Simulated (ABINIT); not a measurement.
The system is YN.

```
Y N
1.0
     0.00000    2.43850    2.43850
     2.43850    0.00000    2.43850
     2.43850    2.43850    0.00000
Y N
1 1
Direct
  0.00000 0.00000 0.00000
  0.50000 0.50000 0.50000
```

Base run:

```yaml
Program: ABINIT 10.8.3 (patched build)
Functional: PBEsol
Potentials_or_basis: JTH PAW PBE v2.0
Cutoff: 707 eV
k_mesh: 9 × 9 × 9
Occupations: fermi-dirac, width 0.05 eV
Spin: no spin polarisation
```

Its results: band gap on the k mesh 0.16 eV, indirect (least direct gap 0.56 eV); pressure -2.2 GPa.

Problem. The run is repeated on the same cell with these changes: functional from PBEsol to PBE. What comes out?

Solution. Band gap on the k mesh 0.24 eV, indirect (least direct gap 0.64 eV); pressure 2.9 GPa.

PBE binds less tightly than PBEsol, so the same cell stands under more pressure.

Caveats: the PAW data sets were made with another functional, which shifts forces and pressure a little (some runs).

A k mesh can miss the band edges.

Not every run made on this cell is shown here.

Wall-clock times with 2 atoms in the input: PBE band structure, 48 s on one thread of Arm Neoverse V1; PBEsol band structure, 50 s on one thread of Arm Neoverse V2. Launch command: `abinit run.abi > log 2>&1`. Each time covers all that its run computed. The hosts were shared, so the times are rough.
